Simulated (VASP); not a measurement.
# InP in VASP: further runs

InP is run at these levels: b88 exchange, pbe correlation, PBEsol, PBE0; tasks: single point.

Everything below comes from runs of VASP 6.6.1. Logs are shortened: lines on timing, memory, paths and dates and some standing lists are left out, and cuts for length are marked.

**What was measured.**

A printed reference work, data compilation reports, for a bulk crystal of InP at 1.6 K: band gap 1.4236 eV (direct).

How close the calculation comes is told below.

## Step 1: The cell of the first run

Symmetry: F-43m, No. 216, cubic system. The conventional cell has a = 5.938 Å, b = 5.938 Å, c = 5.938 Å, α = 90.00°, β = 90.00°, γ = 90.00°. In (site symmetry -43m) has 4 P at 2.57 Å within 3.4 Å. Within 3.4 Å of P (site symmetry -43m) lie 4 In at 2.57 Å.

## Step 2: Single point, b88 exchange, pbe correlation

The input, INCAR:

```
PREC = Accurate
ENCUT = 500
EDIFF = 1E-6
ISMEAR = -1
SIGMA = 0.05
LREAL = F
LASPH = T
NELM = 120
ALGO = Normal
ISIF = 2
LWAVE = F
LCHARG = T
GGA = LIBXC
LIBXC1 = GGA_X_B88
LIBXC2 = GGA_C_PBE
LELF = T
LVHAR = T
NBANDS = 16
GGA_COMPAT = F
```

The input, KPOINTS:

```
regular mesh
0
Gamma
  8 8 8
```

The input, POSCAR:

```
InP
1.0
    0.0000000000      2.9690636329      2.9690636329
    2.9690636329      0.0000000000      2.9690636329
    2.9690636329      2.9690636329      0.0000000000
In P
1 1
Direct
    0.0000000000      0.0000000000      0.0000000000
    0.7500000000      0.7500000000      0.7500000000
```

Potentials or basis: VASP PAW PBE potentials, release 64 (In_d, P).

Run with:

```
> cat potpaw_PBE.64/In_d/POTCAR potpaw_PBE.64/P/POTCAR > POTCAR
> mpirun -np 1 vasp_std > vasp.out
```

OUTCAR:

```text
PREC = Accurate
   ENCUT = 500
   EDIFF = 1E-6
   ISMEAR = -1
   LREAL = F
   LASPH = T
   NELM = 120
   ISIF = 2
   GGA = LIBXC

 ion  position               nearest neighbor table
   1  0.000  0.000  0.000-   2 2.57   2 2.57   2 2.57   2 2.57
   2  0.750  0.750  0.750-   1 2.57   1 2.57   1 2.57   1 2.57

  LATTYP: Found a face centered cubic cell.
 ALAT       =     5.9381272658

  Lattice vectors:

 A1 = (   0.0000000000,   2.9690636329,   2.9690636329)
 A2 = (   2.9690636329,   0.0000000000,   2.9690636329)
 A3 = (   2.9690636329,   2.9690636329,   0.0000000000)

Analysis of symmetry for initial positions (statically):
=====================================================================
 Subroutine PRICEL returns:
 Original cell was already a primitive cell.

 Routine SETGRP: Setting up the symmetry group for a
 face centered cubic supercell.

 Subroutine GETGRP returns: Found 24 space group operations
 (whereof 24 operations were pure point group operations)
 out of a pool of 48 trial point group operations.

The static configuration has the point symmetry T_d .

Analysis of symmetry for dynamics (positions and initial velocities):
=====================================================================
 Subroutine PRICEL returns:
 Original cell was already a primitive cell.

 Routine SETGRP: Setting up the symmetry group for a
 face centered cubic supercell.

 Subroutine GETGRP returns: Found 24 space group operations
 (whereof 24 operations were pure point group operations)
 out of a pool of 48 trial point group operations.

The dynamic configuration has the point symmetry T_d .

 Subroutine INISYM returns: Found 24 space group operations
 (whereof 24 operations are pure point group operations),
 and found     1 'primitive' translations

----------------------------------------------------------------------------------------

                                     Primitive cell

  volume of cell :      52.3466

  direct lattice vectors                    reciprocal lattice vectors
     0.000000000  2.969063633  2.969063633    -0.168403262  0.168403262  0.168403262
     2.969063633  0.000000000  2.969063633     0.168403262 -0.168403262  0.168403262
     2.969063633  2.969063633  0.000000000     0.168403262  0.168403262 -0.168403262

  length of vectors
     4.198890057  4.198890057  4.198890057     0.291683005  0.291683005  0.291683005

  position of ions in fractional coordinates (direct lattice)
     0.000000000  0.000000000  0.000000000
     0.750000000  0.750000000  0.750000000

  ion indices of the primitive-cell ions
[... 75 lines left out ...]
   EDIFF  = 0.1E-05   stopping-criterion for ELM
   LREAL  =      F    real-space projection
   EDIFFG = 0.1E-04   stopping-criterion for IOM
   NSW    =      0    number of steps for IOM
   IBRION =     -1    ionic relax: 0-MD 1-quasi-New 2-CG
   NFREE  =      0    steps in history (QN), initial steepest desc. (CG)
   ISIF   =      2    stress and relaxation
   ISYM   =      2    0-nonsym 1-usesym 2-fastsym
   POTIM  = 0.5000    time-step for ionic-motion
   TEBEG  =    0.0;   TEEND  =   0.0 temperature during run
   PSTRESS=    0.0 pullay stress
   NELECT =      18.0000    total number of electrons
   NUPDOWN=      -1.0000    fix difference up-down
   EMIN   =  10.00;   EMAX   =-10.00  energy-range for DOS
   EFERMI =   0.00;   METHOD = LEGACY
   ISMEAR =    -1;   SIGMA  =   0.05  broadening in eV -4-tet -1-fermi 0-gaus
   EFERMI_NEDOS =   21; number of points for ismear=-14 and -15
   IALGO  =     38    algorithm
   IMIX   =      4    mixing-type and parameters
     AMIX     =   0.40;   BMIX     =  1.00
     AMIX_MAG =   1.60;   BMIX_MAG =  1.00
  volume/ion in A,a.u.               =      26.17       176.63
  Fermi-wavevector in a.u.,A,eV,Ry     =   1.146928  2.167380 17.897701  1.315444
  Thomas-Fermi vector in A             =   2.283610
   LORBIT       =      0    0 simple, 1 ext, 2 COOP (PROOUT), +10 PAW based schemes
   GGA     = LIBXC    functional components
   LHFCALC =     F    Hartree Fock is set to
   AEXX    =    0.0000 exact exchange contribution
   IVDW    =     0    specifies the selected vdW correction
   LEPSILON=     F    determine dielectric tensor
   LRPA    =     F    only Hartree local field effects (RPA)
 non-spin polarized calculation
  energy-cutoff  :      500.00
  volume of cell :       52.35
 maximum number of plane-waves:      1363
   NGX = 15   NGY = 15   NGZ = 15

 number of electron      18.0000007 magnetization

 Free energy of the ion-electron system (eV)
  ---------------------------------------------------
  ext. energy  EPLUGINS =         0.00000000
  ---------------------------------------------------
  free energy    TOTEN  =        -8.16918563 eV

  energy without entropy =       -8.16914789  energy(sigma->0) =       -8.16916676

 E-fermi :   5.0024     XC(G=0):  -9.1418

 val. band max:        4.7306450104   @ k =   0.0000   0.0000   0.0000
 cond. band min:       5.2089712380   @ k =   0.0000   0.0000   0.0000
 fundamental gap:      0.4783262275
 Fermi energy:         5.0023816316

 k-point     1 :       0.0000    0.0000    0.0000
  band No.  band energies     occupation
      1      -9.4025      2.00000
      2      -9.4025      2.00000
      3      -9.4025      2.00000
      4      -9.2689      2.00000
      5      -9.2689      2.00000
      6      -6.5262      2.00000
[... 433 lines left out ...]
      3      -9.3427      2.00000
      4      -9.2732      2.00000
      5      -9.2575      2.00000
      6      -4.6335      2.00000
[... 8 lines left out ...]
     15      15.3332      0.00000
     16      15.9177      0.00000

 [... further k-points ...]

------------------------ aborting loop because EDIFF is reached ----------------------------------------

  FORCE on cell =-STRESS in cart. coord.  units (eV):
  Direction    XX          YY          ZZ          XY          YZ          ZX
  --------------------------------------------------------------------------------------
  -------------------------------------------------------------------------------------
  Total        0.1706859      0.1706859      0.1706859     -0.0000000      0.0000000     -0.0000000
  in kB        5.2241979      5.2241979      5.2241979     -0.0000000      0.0000000     -0.0000000
  external PRESSURE =       5.2241979 kB  Pullay stress =       0.0000000 kB

 VOLUME and BASIS-vectors are now :
 -----------------------------------------------------------------------------
  energy-cutoff  :      500.00
  volume of cell :       52.35
      direct lattice vectors                 reciprocal lattice vectors
     0.000000000  2.969063633  2.969063633    -0.168403262  0.168403262  0.168403262
     2.969063633  0.000000000  2.969063633     0.168403262 -0.168403262  0.168403262
     2.969063633  2.969063633  0.000000000     0.168403262  0.168403262 -0.168403262

 POSITION                                       TOTAL-FORCE (eV/Angst)
 -----------------------------------------------------------------------------------
      0.00000      0.00000      0.00000        -0.000000     -0.000000     -0.000000
      4.45360      4.45360      4.45360         0.000000      0.000000      0.000000
 -----------------------------------------------------------------------------------
    total drift:                                0.000000      0.000000      0.000000

  FREE ENERGIE OF THE ION-ELECTRON SYSTEM (eV)
  ---------------------------------------------------
  free  energy   TOTEN  =        -8.1691856252 eV

  energy  without entropy=       -8.1691478948  energy(sigma->0) =       -8.16916676
```

Run time: 44 s. Hardware: 1 thread of AMD EPYC 7R43 (Zen 3), shared host; peak memory 0.14 GiB.

What came out:

- Free energy: -8.1692 eV
- Pressure: 0.5 GPa
- Band gap on the k mesh: 0.48 eV

Caveat: the PAW data sets were made with another functional, which shifts forces and pressure a little; spin-orbit coupling is left out, which moves the levels of the heavy elements.

## Step 3: Single point, b88 exchange, pbe correlation

This run uses another cell than the first one, of 26.68 Å³/atom.

The input, INCAR:

```
  ALGO = Normal
  EDIFF = 1E-6
  ENCUT = 500
  GGA = LIBXC
  GGA_COMPAT = False
  ISIF = 2
  ISMEAR = -1
  LASPH = True
  LCHARG = False
  LIBXC1 = GGA_X_B88
  LIBXC2 = GGA_C_PBE
  LREAL = False
  LWAVE = False
  NBANDS = 16
  NELM = 120
  PREC = Accurate
  SIGMA = 0.05
```

The input, KPOINTS:

```
k-points
0
Gamma
  8 8 8
```

The input, POSCAR:

```
InP
1.0
    0.0000000000      2.9879753761      2.9879753761
    2.9879753761      0.0000000000      2.9879753761
    2.9879753761      2.9879753761      0.0000000000
In P
1 1
Direct
    0.0000000000      0.0000000000      0.0000000000
    0.7500000000      0.7500000000      0.7500000000
```

Potentials or basis: VASP PAW PBE potentials, release 64 (In_d, P).

Run with:

```
> cat potpaw_PBE.64/In_d/POTCAR potpaw_PBE.64/P/POTCAR > POTCAR
> mpirun -np 1 vasp_std > vasp.out
```

Wall time 46 s (1 thread of AMD EPYC 7R43 (Zen 3), shared host); peak memory 0.15 GiB.

The run converged. Its results:

```
Free energy            : -8.1691 eV
Pressure               : -0.6 GPa
Band gap on the k mesh : 0.37 eV
```

Levels at points of the mesh, in eV from the valence-band top:
```tsv
k point	band 5	band 6	band 7	band 8	band 9	band 10	band 11	band 12	band 13	band 14
(0.00, 0.00, 0.00)	-13.98	-11.14	0.00	0.00	0.00	0.37	4.08	4.08	4.08	8.31
(0.50, 0.00, 0.00)	-13.97	-9.60	-5.44	-0.89	-0.89	1.35	4.80	4.80	6.97	9.22
(0.50, 0.50, 0.00)	-13.95	-9.01	-5.51	-2.13	-2.13	1.86	2.26	8.85	9.20	9.20
```

Caveat: the PAW data sets were made with another functional, which shifts forces and pressure a little; spin-orbit coupling is left out, which moves the levels of the heavy elements.

## Step 4: Single point, PBEsol, non-collinear spin, zero start, spin-orbit coupling (last atom moved by 0.08 Å along z, cell strained by -1.0% along z)

The input, INCAR:

```
SYSTEM = InP
GGA = PS ; LSORBIT = .True.
MAGMOM = 0 0 0 0 0 0 ; LORBIT = 11
ISMEAR = 0 ; SIGMA = 0.03
LWAVE = .False. ; LCHARG = .False.
ISIF = 2 ; PREC = Accurate
LASPH = .True. ; LREAL = .False.
ALGO = Normal ; EDIFF = 1E-8
NELM = 200 ; GGA_COMPAT = .False.
ENCUT = 580 ; EFERMI = MIDGAP
KPAR = 2 ; NBANDS = 58
ADDGRID = .False.
```

The input, KPOINTS:

```
Automatic mesh
0
Gamma
  10 10 10
  0 0 0
```

The input, POSCAR:

```
InP
1.0
    0.0000000000      2.9305000000      2.9011950000
    2.9305000000      0.0000000000      2.9011950000
    2.9305000000      2.9305000000      0.0000000000
In P
1 1
Direct
    0.0000000000      0.0000000000      0.0000000000
    0.7636495500      0.7636495500      0.7363504500
```

Potentials or basis: VASP PAW PBE potentials, release 64 (In_d, P).

Run with:

```
> cat potpaw_PBE.64/In_d/POTCAR potpaw_PBE.64/P/POTCAR > POTCAR
> mpirun -np 2 vasp_ncl > vasp.out
```

OUTCAR:

```text
SYSTEM = InP
   GGA = PS
   LSORBIT = .True.
   LORBIT = 11
   ISMEAR = 0
   ISIF = 2
   PREC = Accurate
   LASPH = .True.
   LREAL = .False.
   EDIFF = 1E-8
   NELM = 200
   ENCUT = 580
   EFERMI = MIDGAP

 ion  position               nearest neighbor table
   1  0.000  0.000  0.000-   2 2.48   2 2.48   2 2.58   2 2.58
   2  0.764  0.764  0.736-   1 2.48   1 2.48   1 2.58   1 2.58

  LATTYP: Found a body centered tetragonal cell.
 ALAT       =     4.1443528445
 C/A-ratio  =     1.4000714267

  Lattice vectors:

 A1 = (   0.0000000000,  -2.9305000000,  -2.9011950000)
 A2 = (   0.0000000000,   2.9305000000,  -2.9011950000)
 A3 = (   2.9305000000,   0.0000000000,   2.9011950000)

Analysis of symmetry for initial positions (statically):
=====================================================================
 Subroutine PRICEL returns:
 Original cell was already a primitive cell.

 Routine SETGRP: Setting up the symmetry group for a
 body centered tetragonal supercell.

 Subroutine GETGRP returns: Found  4 space group operations
[... 1038 lines left out ...]
     0.0000000     0.0000000     0.0000000     0.0000000     0.0000000     0.0000000     0.0000000
     0.0000000     0.0000000     0.0000000     0.0000000     0.0000000     0.0000000     0.0000000
     0.0000000     0.0000000     0.0000000     0.0000000     0.0000000     0.0000000     0.0000000
     0.0000000     0.0000000     0.0000000     0.0000000     0.0000000     0.0000000     0.0000000
     0.0000000     0.0000000     0.0000000     0.0000000     0.0000000     0.0000000     0.0000000
     0.0000000     0.0000000     0.0000000     0.0000000     0.0000000     0.0000000     0.0000000

 Ion:    2  E_soc:     -0.0011237
 l=   1
     0.0000000    -0.0001876    -0.0001866
    -0.0001876     0.0000000    -0.0001876
    -0.0001866    -0.0001876     0.0000000
 l=   2
     0.0000000     0.0000000     0.0000000     0.0000000     0.0000000
     0.0000000     0.0000000     0.0000000     0.0000000     0.0000000
     0.0000000     0.0000000     0.0000000     0.0000000     0.0000000
     0.0000000     0.0000000     0.0000000     0.0000000     0.0000000
     0.0000000     0.0000000     0.0000000     0.0000000     0.0000000
 l=   3
     0.0000000     0.0000000     0.0000000     0.0000000     0.0000000     0.0000000     0.0000000
     0.0000000     0.0000000     0.0000000     0.0000000     0.0000000     0.0000000     0.0000000
     0.0000000     0.0000000     0.0000000     0.0000000     0.0000000     0.0000000     0.0000000
     0.0000000     0.0000000     0.0000000     0.0000000     0.0000000     0.0000000     0.0000000
     0.0000000     0.0000000     0.0000000     0.0000000     0.0000000     0.0000000     0.0000000
     0.0000000     0.0000000     0.0000000     0.0000000     0.0000000     0.0000000     0.0000000
     0.0000000     0.0000000     0.0000000     0.0000000     0.0000000     0.0000000     0.0000000

 total charge

# of ion       s       p       d       tot
------------------------------------------
    1        0.832   0.788   9.903  11.522
    2        1.028   1.484   0.000   2.512
--------------------------------------------------
tot          1.859   2.273   9.903  14.034

 magnetization (x)

# of ion       s       p       d       tot
------------------------------------------
    1        0.000   0.000   0.000   0.000
    2        0.000   0.000   0.000   0.000
--------------------------------------------------
tot          0.000   0.000   0.000   0.000

 magnetization (y)

# of ion       s       p       d       tot
------------------------------------------
    1        0.000  -0.000   0.000  -0.000
    2       -0.000  -0.000   0.000  -0.000
--------------------------------------------------
tot         -0.000  -0.000   0.000  -0.000

 magnetization (z)

# of ion       s       p       d       tot
------------------------------------------
    1        0.000   0.000   0.000   0.000
    2        0.000   0.000   0.000   0.000
--------------------------------------------------
tot          0.000   0.000   0.000   0.000
```

Run time: 17 min. Hardware: 2 MPI ranks of AMD EPYC 7R13 (Zen 3), shared host; peak memory 1.2 GiB.

What came out:

- Free energy: -9.1636 eV
- Pressure: 1.4 GPa
- Largest force: 0.642 eV/Å
- Net moment: 0.00 μB per cell
- Valence electrons inside the program's atomic spheres: In 11.52; P 2.51

Forces in eV/Å, atoms in the order of the input:
```
In   0.000  0.000  0.642
P    0.000  0.000 -0.642
```

Stress tensor (GPa, compression positive):
```
1.38 2.18 0.00
2.18 1.38 0.00
0.00 0.00 1.54
```

Moments on the atoms (μB; x, y, z):
```
In  0.00 0.00 0.00
P   0.00 0.00 0.00
```

Caveat: the cell differs from its parent crystal (last atom moved by 0.08 Å along z, cell strained by -1.0% along z); the PAW data sets were made with another functional, which shifts forces and pressure a little.

[end of part 1 of 2]
